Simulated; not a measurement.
InGaO₃: the gap against volume

InGaO₃, P6_3/mmc, a = 3.365 Å, c = 12.208 Å. The structure is a COD entry; whether it is the stable form wasn't checked. The program: PBE, PAW, 420 eV, Γ-centred 9×9×4 mesh on 10 atoms, Gaussian smearing 0.02 eV; no spin polarisation. Shape and atoms are relaxed at each volume; x = ln(V/V0) with V0 = 11.973 Å³/atom. The gap is read at the mesh points alone.

```
      x gap y (eV)
-0.1278       2.345
-0.0943       2.073
-0.0619       1.816
-0.0305       1.573
 0.0000       1.343
 0.0296       1.125
 0.0583       0.919
 0.0953           ?
```

Problem. Fit a straight line to the other rows, give the volume deformation potential of the gap and its pressure coefficient, and predict the missing gap. B0 = 168.1 GPa.

Solution. Means x = -0.03237, y = 1.5991; Σ(Δx)² = 0.02693, ΣΔxΔy = -0.2063; the slope is their ratio. y = 1.3511 − 7.6622 x. The slope is the deformation potential a = dE_g/d ln V = -7.66 eV, and dE_g/dP = −a/B0 = 45.6 meV/GPa. At x = 0.0953 the fit asked for gives 0.621 eV. The run gave 0.662 eV, so the fit is 0.041 eV too low, 2.4 % of the span of the series, against an rms of 0.010 eV on the fitted rows. The row lies outside the fitted range. With a term in x² added, a fit to the same known rows predicts 0.661 eV, so most of the miss is curvature that the known rows already hold.

An odd mesh misses points on the zone edge, so a gap read on it can be too wide. Semilocal functionals give gaps under the measured ones; changes of the gap mostly carry over better.

Cost: 8 runs of about 6.5 core-minutes in all, on Arm Neoverse V2 (shared hosts).